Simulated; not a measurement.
# Strain and the gap of NaCuO2 (C2/m)

NaCuO2 (C2/m) from a database of computed structures, relaxed with r2SCAN in a PAW code. It is monoclinic, C2/m (No. 12); conventional cell a = 6.390 Å, b = 2.729 Å, c = 6.076 Å, β = 120.8°, 11.38 Å³ an atom. Na has 6 O at 2.35–2.38 Å; Cu has 4 O at 1.83 Å; O has 2 Cu at 1.83 Å and 3 Na at 2.35–2.38 Å.

The axes x, y and z are those of this cell:
```
CELL_PARAMETERS angstrom
3.19487 -1.36460 -0.00702
3.19487 1.36460 -0.00702
-3.09758 0.00000 5.22766
ATOMIC_POSITIONS crystal
Na 0.00000 0.00000 0.50000
Cu 0.00000 0.00000 0.00000
O 0.56811 0.56811 0.22707
O 0.43189 0.43189 0.77293
```

Unstrained: With PBE the valence top lies at A and the conduction bottom at k = (-0.138, 0.138, -1/2), 0.509 eV higher; the smallest vertical gap, at k = (-0.167, 0.167, 1/2), is 0.954 eV. With r2SCAN the valence top lies at A and the conduction bottom at k = (-0.138, 0.138, -1/2), 0.862 eV higher; the smallest vertical gap, at k = (-0.167, 0.167, 1/2), is 1.305 eV. With HSE06 the valence top lies at A and the conduction bottom at k = (-0.138, 0.138, -1/2), 2.520 eV higher; the smallest vertical gap, at k = (1/8, -1/8, -1/2), is 2.864 eV. Meshes: PBE 10×10×6, r2SCAN 10×10×6, HSE06 8×8×4. Strains are changes of length per length, and xy shears are angles. After each strain the atoms were relaxed again with r2SCAN within the symmetry that the strain leaves, so tilts or polar shifts that break it weren't tested; points keep the names that they have in the unstrained zone. Calculated for a static, non-magnetic cell.

Changes of the least gap in eV (an overlap counts as a negative gap):
```tsv
strain	volume change (%)	space group	PBE	r2SCAN	HSE06	energy rise, r2SCAN (meV/atom)
uniaxial +4.6 % along z	+4.6	C2/m	-0.062	-0.061	-0.081	11.2
isotropic +4.23 % on every length	+13.2	C2/m	-0.103	-0.115	-0.194	45.4
epitaxial -0.81 % in the xy plane, free normal strain +0.53 %	-1.1	C2/m	+0.004	+0.006	+0.014	0.9
xy shear, engineering strain (angle) +5.1 %	-0.1	P-1	-0.004	-0.005	-0.007	2.2
```

Uniaxial +4.6 % along z, other directions held. HSE06: the gap goes from 2.520 to 2.439 eV (-0.081 eV); the edges go from A → (-0.138, 0.138, -1/2) to A → (-0.138, 0.135, -1/2). Stress change with r2SCAN, compression positive: xx -1.51, yy -2.18, zz -6.70, xz +0.96 GPa.

Isotropic +4.23 % on every length. HSE06: the gap goes from 2.520 to 2.326 eV (-0.194 eV); the edges go from A → (-0.138, 0.138, -1/2) to A → (-0.138, 0.141, -1/2). Stress change with r2SCAN, compression positive: xx -4.33, yy -13.70, zz -7.81, xz +1.21 GPa.

Epitaxial -0.81 % in the xy plane, free normal strain +0.53 %. HSE06: the gap goes from 2.520 to 2.534 eV (+0.014 eV); the edges go from A → (-0.138, 0.138, -1/2) to A → (-0.138, 0.135, -1/2). Stress change with r2SCAN, compression positive: xx +0.67, yy +2.66, zz -0.01, xz -0.04 GPa.

Xy shear, engineering strain (angle) +5.1 %. HSE06: the gap goes from 2.520 to 2.513 eV (-0.007 eV); the edges go from A → (-0.138, 0.138, -1/2) to A → (-0.128, 0.148, 0.490). Stress change with r2SCAN, compression positive: xx +0.18, yy -0.05, zz +0.19, xy -1.19, xz -0.04, yz +1.07 GPa.

Where an edge lies off the special points, it is a point of the mesh or the k point where a search put PBE's edge or least direct gap, reused for the other functionals, whose own edges may lie a little apart.

Coordinates of k points refer to the reciprocal vectors of the primitive cell of the runs.

The meshes of the hybrids are coarse, so their gaps aren't converged to the digits shown.

Wall-clock times with 4 atoms in the input: PBE single point (5 runs), 2.9 to 5.4 s each; r2SCAN single point (5 runs), 6.7 to 11 s each; HSE06 single point (5 runs), 82 s to 1.9 min each. They ran on 4 threads of Arm Neoverse V2. Launch command: `dft run input.yaml --threads 4 --pin off --max-ram 4608MiB --backend cpu --events-out ev --progress --plain --runs-dir out`. This isn't a like-for-like benchmark. The hosts were shared, and the program was a development build.
